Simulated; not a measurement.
# Au: a single-point run

Wanted: a converged single-point run for Au, and a check of what comes out. The structure is shown as the input types it.

Computed with an electronic-structure code (DFT, PBE, all-electron LAPW, scalar-relativistic, unless a step's input says otherwise).

## 1. The structure to begin with

Symmetry: P6_3/mmc, No. 194, hexagonal system. Conventional cell: a = 2.900 Å, b = 2.900 Å, c = 4.880 Å, α = 90.00°, β = 90.00°, γ = 120.00°. Around Au (site symmetry -6m2) lie 12 Au at 2.90 to 2.96 Å.

Structure file:

```
CELL_PARAMETERS angstrom
2.90000 0.00000 0.00000
-1.45000 2.51147 0.00000
0.00000 0.00000 4.88000
ATOMIC_POSITIONS crystal
Au 0.33333 0.66667 0.75000
Au 0.66667 0.33333 0.25000
```

## 2. The calculation

Contents of input.yaml:

```yaml
crystal:
  lattice:
    - [2.8999984104, 0.0, 0.0]
    - [-1.4499992052, 2.5114722944, 0.0]
    - [0.0, 0.0, 4.88]
  atoms:
    - { symbol: Au, position: [0.3333333333, 0.6666666667, 0.75] }
    - { symbol: Au, position: [0.6666666667, 0.3333333333, 0.25] }
kpoints:
  mp_grid: { grid: [14, 14, 8] }
scf:
  occupations: { method: fermi_dirac, width: 0.03 }
  max_iter: 60
hamiltonian:
  xc: pbe
  pseudopotentials:
    kind: all_electron
    lapw: { basis_error: 0.0005, muffin_tin_radii: { Au: 1.218 } }
output:
  forces: true
  stress: true
  eigenvalues: true
total_charge: 10
```

Launch:

```
$ dft run input.yaml --threads 1 --pin off --max-ram 2048MiB --backend cpu --events-out ev --progress --plain --runs-dir out
```

What happens when this is run?

This run ends as converged. It gives a pressure of -70 GPa, which is large.

The suspect setting: total_charge is 10. The net charge is not the one intended, so the run treats another number of electrons.

Run again and compare: delete total_charge (the default then holds).

Time and hardware: of two timed runs behind this (inputs of 2 atoms), the shorter took 92 s of wall time and the longer 1.9 min, on one thread of Arm Neoverse V1. The hosts were shared with other jobs. The program was a development build.
